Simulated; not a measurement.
# Molecular dynamics of AgO

Method: PBE, scalar-relativistic; no spin polarisation; PAW, 420 eV, 3×4×3 k-mesh, Gaussian smearing of 0.05 eV. The datasets are the program's generated set soft_2.

The chain of runs began from a cell as deposited in COD, expanded in volume. The relaxation kept the space group but changed the cell's proportions, one axis by 5 % at equal volume, so the results may not describe the measured structure.

A 1×1×1 supercell of the relaxed crystal (8 atoms) starts from its ideal positions with Maxwell–Boltzmann velocities for 1200 K; NVE (no thermostat), time step 1.5 fs.

```yaml
crystal:
  lattice:
    - [5.7506682418, 0.0, 0.0038785594]
    - [0.0, 3.7295111579, 0.0]
    - [-1.6202944189, 0.0, 5.3533525476]
  atoms:
    - { symbol: Ag, position: [1.0, 0.0, 1.0] }
    - { symbol: Ag, position: [0.0, 0.5, 0.5] }
    - { symbol: Ag, position: [0.5, 0.0, 0.5] }
    - { symbol: Ag, position: [0.5, 0.5, 1.0] }
    - { symbol: O, position: [0.2928194462, 0.3156690008, 0.2184263228] }
    - { symbol: O, position: [0.7071805538, 0.8156690008, 0.2815736772] }
    - { symbol: O, position: [0.7071805538, 0.6843309992, 0.7815736772] }
    - { symbol: O, position: [0.2928194462, 0.1843309992, 0.7184263228] }
basis:
  ecutwfc: 420
  ecutrho_ratio: 4
kpoints:
  mp_grid: { grid: [3, 4, 3] }
hamiltonian:
  xc: pbe
scf:
  occupations: { method: gaussian, width: 0.05 }
output:
  forces: true
  stress: true
  eigenvalues: true
md:
  timestep: 1.5
  n_steps: 20
  ensemble: nve
  temperature: 1200
  initial_velocities: maxwell_boltzmann
  seed: 846073
```

Launched as:
```sh
dft run input.yaml --threads 8 --pin off --max-ram 12288MiB --backend cpu --events-out ev --progress --plain --runs-dir out
```

Problem. How do temperature, potential energy and pressure develop over the first steps?

Solution. Kinetic energy flows into the lattice: the temperature goes from 1200 K to a minimum of 485 K at 24 fs and stands at 504 K after 30 fs, with the potential energy 79 meV/atom over the start. All atoms start at the bottom of their wells, so equipartition hands about half of the kinetic energy to the potential: the mean over the second half of the steps is 525 K against 600 K for an even split. The run is far too short for thermal averages. The temperature counts 3N − 3 degrees of freedom, and the pressure holds the kinetic part.

| t (fs) | T (K) | E_pot − E_pot(0) (meV/atom) | P (GPa) | rms shift (Å) | drift of the conserved energy (meV/atom) |
| --- | --- | --- | --- | --- | --- |
| 0.0 | 1200 | 0.0 | 1.16 | 0.000 | 0.00 |
| 3.0 | 1161 | 4.5 | 0.68 | 0.033 | 0.04 |
| 6.0 | 1057 | 16.3 | 0.39 | 0.065 | 0.10 |
| 9.0 | 917 | 32.1 | 0.20 | 0.095 | 0.16 |
| 12.0 | 771 | 48.7 | 0.06 | 0.121 | 0.21 |
| 15.0 | 645 | 63.0 | -0.11 | 0.144 | 0.24 |
| 18.0 | 554 | 73.4 | -0.36 | 0.164 | 0.24 |
| 21.0 | 502 | 79.2 | -0.69 | 0.180 | 0.23 |
| 24.0 | 485 | 81.0 | -1.10 | 0.194 | 0.21 |
| 27.0 | 491 | 80.4 | -1.55 | 0.205 | 0.19 |
| 30.0 | 504 | 78.8 | -2.00 | 0.215 | 0.16 |

Problem. At t = 19.5 fs the atoms stand as follows. Give the forces (eV/Å).
```xyz
8
Lattice="5.751 0.000 0.004 0.000 3.730 0.000 -1.620 0.000 5.353" Properties=species:S:1:pos:R:3 pbc="T T T"
Ag    4.073    0.040    5.387
Ag   -0.830    1.921    2.679
Ag    2.083   -0.046    2.713
Ag    1.271    1.844    5.282
O     1.422    1.165    1.164
O     3.898    3.102    1.363
O     2.894    2.483    4.342
O     0.340    0.512    3.885
```

Solution. 
```
atom     Fx     Fy     Fz
 Ag1   1.06   0.58   0.51
 Ag2   0.62  -0.79   0.51
 Ag3   0.71  -0.31  -0.29
 Ag4  -0.42  -0.40   1.11
  O5  -0.70  -0.04   0.04
  O6  -1.26   0.30   0.19
  O7  -0.12   0.07  -1.97
  O8   0.10   0.60  -0.10
```

It took roughly 7 core-minutes on a shared host.

The k-mesh is coarse, so small energy differences aren't converged.
